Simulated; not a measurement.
A plane-wave DFT run (scalar-relativistic PAW potentials unless the input names others): input and command.

```yaml
crystal:
  lattice:
    - [2.514, -5.9645, 0.0]
    - [2.514, 5.9645, 0.0]
    - [0.0, 0.0, 4.131]
  atoms:
    - { symbol: Ba, position: [0.86, 0.14, 0.25] }
    - { symbol: Ba, position: [0.14, 0.86, 0.75] }
    - { symbol: Si, position: [0.562, 0.438, 0.25] }
    - { symbol: Si, position: [0.438, 0.562, 0.75] }
basis:
  ecutwfc: 420
kpoints:
  mp_grid: { grid: [10, 10, 10] }
hamiltonian:
  xc: pbe
scf:
  occupations: { method: fixed }
  max_iter: 80
output:
  forces: true
  eigenvalues: true
  stress: true
```

```bash
dft run input.yaml --threads 1 --pin off --max-ram 2560MiB --backend cpu --events-out ev --progress --plain --runs-dir out
```

Abridged log:
```
Basis set: ecut = 420 eV, 2387 PW (Γ), exchange–correlation on 90×90×60 points (8 copies of the dense FFT grid, shifted against one another)
Bands: 18, of which v1, the nominal top of the filled ones, is band 14 counted from 1 (13 counted from 0)
Symmetry: 8 space group operations
k-points: 186 of 1000
SCF iter   1: F=—  HF=-13172.462646 eV  |F-HF|=—  |Δ(HF+E_count)|=         —  Δρ=1.88e-3  dr2=8.94e-3  ethr=1.77e-3  ⟨swp⟩=4.9  Hψ=16110  notcnv=0  defer=346
SCF iter   2: F=—  HF=-13172.461191 eV  |F-HF|=—  |Δ(HF+E_count)|=   1.45e-3  Δρ=1.07e-3  dr2=2.36e-3  ethr=3.19e-5  ⟨swp⟩=2.7  Hψ=7221  notcnv=0  defer=372
SCF iter   3: F=—  HF=-13172.461261 eV  |F-HF|=—  |Δ(HF+E_count)|=   7.01e-5  Δρ=2.23e-4  dr2=1.52e-4  ethr=8.45e-6  ⟨swp⟩=2.8  Hψ=5741  notcnv=0  defer=371
SCF iter   4: F=—  HF=-13172.461293 eV  |F-HF|=—  |Δ(HF+E_count)|=   3.22e-5  Δρ=7.15e-5  dr2=9.65e-6  ethr=5.42e-7  ⟨swp⟩=2.1  Hψ=5329  notcnv=0  defer=361
SCF iter   5: F=—  HF=-13172.461284 eV  |F-HF|=—  |Δ(HF+E_count)|=   9.89e-6  Δρ=2.25e-5  dr2=1.30e-6  ethr=3.45e-8  ⟨swp⟩=2.9  Hψ=5824  notcnv=0  defer=135
SCF iter   6: F=-13172.461284 eV  HF=-13172.461284 eV  |F-HF|=2.46e-10  |Δ(HF+E_count)|=   8.16e-7  Δρ=4.97e-6  dr2=3.73e-8  ethr=3.57e-10  ⟨swp⟩=7.4  Hψ=23373  notcnv=0
SCF 1 converged in 6 iterations: F = -13172.461284 eV  dr2 = 3.73e-8
SCF converged after 6 iterations
Free energy (F): -13172.461284 eV
Harris-Foulkes:  -13172.461284 eV  (|F-HF|=2.46e-10)
Internal energy: -13172.461284 eV  (E = F + TS)
E sigma→0 (E₀):  -13172.461284 eV
Fermi energy:    8.608817 eV
--- Forces (eV/Å), atoms counted from 1 ---
  atom   1  Ba     0.00000000    -0.05039958     0.00000000
  atom   2  Ba     0.00000000     0.05039958     0.00000000
  atom   3  Si     0.00000000     0.46454076     0.00000000
  atom   4  Si     0.00000000    -0.46454076     0.00000000
--- Stress (GPa, compression-positive) ---
        0.854224       0.000000       0.000000
        0.000000      -0.062873       0.000000
        0.000000       0.000000       0.518767
  P = ⅓ Tr σ = 0.4367 GPa (4.367 kbar)
```

Task: Find the fault.

Result: The fault is fixed occupations on a metal: they fill the same number of bands at every k-point, while the true filling differs from point to point (scf.occupations: {"method": "gaussian", "width": 0.1} → {"method": "fixed"}, the first being the value of the sound run). Setting it back cures it. The run converged all the same, with an energy at zero smearing 1.30 meV/atom above the reference's, pressure 0.44 GPa, largest force 0.465 eV/Å, no gap on the mesh, so convergence alone doesn't show that an input is right. A reference run from the same start on usual settings converged with pressure 0.48 GPa, largest force 0.460 eV/Å, no gap on the mesh.

Time: 14 s on 1 thread of Intel(R) Xeon(R) 6975P-C (Granite Rapids) (shared host), peak memory 0.63 GiB.